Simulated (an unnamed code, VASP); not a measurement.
**Si3N4: VASP beside the unnamed code**

Contents of INCAR:

```
PREC = Accurate
ENCUT = 520
EDIFF = 1E-8
ISMEAR = -1
SIGMA = 0.02
LREAL = Auto
LASPH = True
NELM = 100
ALGO = Fast
ISIF = 2
LWAVE = False
LCHARG = False
GGA = PE
LEFG = True
NBANDS = 84
```

The input KPOINTS:

```
Automatic mesh
0
Gamma
  4 4 5
```

Contents of POSCAR:

```
Si3N4
1.0
    7.7910000000      0.0000000000      0.0000000000
   -3.8955000000      6.7472039209      0.0000000000
    0.0000000000      0.0000000000      5.6492000000
Si N
12 16
Direct
    0.0801000000      0.5050000000      0.6799000000
    0.4950000000      0.5751000000      0.6799000000
    0.4249000000      0.9199000000      0.6799000000
    0.5050000000      0.0801000000      0.1799000000
    0.5751000000      0.4950000000      0.1799000000
    0.9199000000      0.4249000000      0.1799000000
    0.2350000000      0.1496000000      0.4584000000
    0.8504000000      0.0854000000      0.4584000000
    0.9146000000      0.7650000000      0.4584000000
    0.1496000000      0.2350000000      0.9584000000
    0.0854000000      0.8504000000      0.9584000000
    0.7650000000      0.9146000000      0.9584000000
    0.0000000000      0.0000000000      0.5000000000
    0.0000000000      0.0000000000      0.0000000000
    0.3333333333      0.6666666667      0.6346000000
    0.6666666667      0.3333333333      0.1346000000
    0.6550000000      0.6117000000      0.4552000000
    0.3883000000      0.0433000000      0.4552000000
    0.9567000000      0.3450000000      0.4552000000
    0.6117000000      0.6550000000      0.9552000000
    0.0433000000      0.3883000000      0.9552000000
    0.3450000000      0.9567000000      0.9552000000
    0.3166000000      0.3084000000      0.7270000000
    0.6916000000      0.0082000000      0.7270000000
    0.9918000000      0.6834000000      0.7270000000
    0.3084000000      0.3166000000      0.2270000000
    0.0082000000      0.6916000000      0.2270000000
    0.6834000000      0.9918000000      0.2270000000
```

Input for the unnamed code:

```yaml
crystal:
  lattice:
    - [7.791, 0.0, 0.0]
    - [-3.8955, 6.7472039209, 0.0]
    - [0.0, 0.0, 5.6492]
  atoms:
    - { symbol: Si, position: [0.0801, 0.505, 0.6799] }
    - { symbol: Si, position: [0.495, 0.5751, 0.6799] }
    - { symbol: Si, position: [0.4249, 0.9199, 0.6799] }
    - { symbol: Si, position: [0.505, 0.0801, 0.1799] }
    - { symbol: Si, position: [0.5751, 0.495, 0.1799] }
    - { symbol: Si, position: [0.9199, 0.4249, 0.1799] }
    - { symbol: Si, position: [0.235, 0.1496, 0.4584] }
    - { symbol: Si, position: [0.8504, 0.0854, 0.4584] }
    - { symbol: Si, position: [0.9146, 0.765, 0.4584] }
    - { symbol: Si, position: [0.1496, 0.235, 0.9584] }
    - { symbol: Si, position: [0.0854, 0.8504, 0.9584] }
    - { symbol: Si, position: [0.765, 0.9146, 0.9584] }
    - { symbol: "N", position: [0.0, 0.0, 0.5] }
    - { symbol: "N", position: [0.0, 0.0, 0.0] }
    - { symbol: "N", position: [0.3333333333, 0.6666666667, 0.6346] }
    - { symbol: "N", position: [0.6666666667, 0.3333333333, 0.1346] }
    - { symbol: "N", position: [0.655, 0.6117, 0.4552] }
    - { symbol: "N", position: [0.3883, 0.0433, 0.4552] }
    - { symbol: "N", position: [0.9567, 0.345, 0.4552] }
    - { symbol: "N", position: [0.6117, 0.655, 0.9552] }
    - { symbol: "N", position: [0.0433, 0.3883, 0.9552] }
    - { symbol: "N", position: [0.345, 0.9567, 0.9552] }
    - { symbol: "N", position: [0.3166, 0.3084, 0.727] }
    - { symbol: "N", position: [0.6916, 0.0082, 0.727] }
    - { symbol: "N", position: [0.9918, 0.6834, 0.727] }
    - { symbol: "N", position: [0.3084, 0.3166, 0.227] }
    - { symbol: "N", position: [0.0082, 0.6916, 0.227] }
    - { symbol: "N", position: [0.6834, 0.9918, 0.227] }
kpoints:
  mp_grid: { grid: [4, 4, 5] }
scf:
  occupations: { method: fermi_dirac, width: 0.02 }
hamiltonian:
  xc: pbe
  pseudopotentials: { kind: paw }
output:
  forces: true
  stress: true
  populations: true
  efg:
    quadrupole_moments_barn: { "N": 0.02044 }
    contact_densities: true
```

Measurements of this composition are mostly on another form, of space group No. 176.

Alike in both runs: task electric field gradients; functional PBE; k mesh 4 × 4 × 5; occupations fermi-dirac, width 0.02 eV; no spin polarisation.

|  | VASP | unnamed code |
| --- | --- | --- |
| version | VASP 6.6.1 | unnamed code |
| potentials or method | VASP PAW PBE potentials, release 64 (Si, N) | plane-wave PAW, scalar-relativistic |
| plane-wave cutoff (eV) | 520 | 420 |
| valence electrons in the cell | 128 | 128 |

```tsv
	VASP	unnamed code	unnamed code less VASP
gap on the k mesh at the Fermi level (eV)	3.99	4.00	+0.011
pressure (GPa)	3.0	3.2	+0.24
largest component of the traceless stress (GPa)	2.59	2.61	+0.024
rms of the force components (eV/Å)	2.083	2.083	0.0000
Vzz of the field gradient on the site that differs most (V/Å²)	-41.0	-36.2	+4.77
```

Atom by atom the forces differ by 0.008 eV/Å (rms over components). With one functional, cell and mesh, what is left measures potentials, basis and numerics.

Caveats: an odd mesh through Γ misses points on the zone boundary, where band edges often lie; forces of over 1 eV/Å show positions far from the minimum, so gaps and moduli don't describe the material at rest. Expect the measured gap to be larger: semilocal functionals such as PBE lack the derivative discontinuity.

Cost of the runs:

- unnamed code: 71 s of wall time on 1 thread of an Arm Neoverse V1, started by `dft run input.yaml --threads 1 --pin off --max-ram 2560MiB --backend cpu --events-out ev --progress --plain --runs-dir out`.

Each run was timed once on a shared host, so it is rough. A run may also have computed things that aren't shown. The unnamed code was a development build.
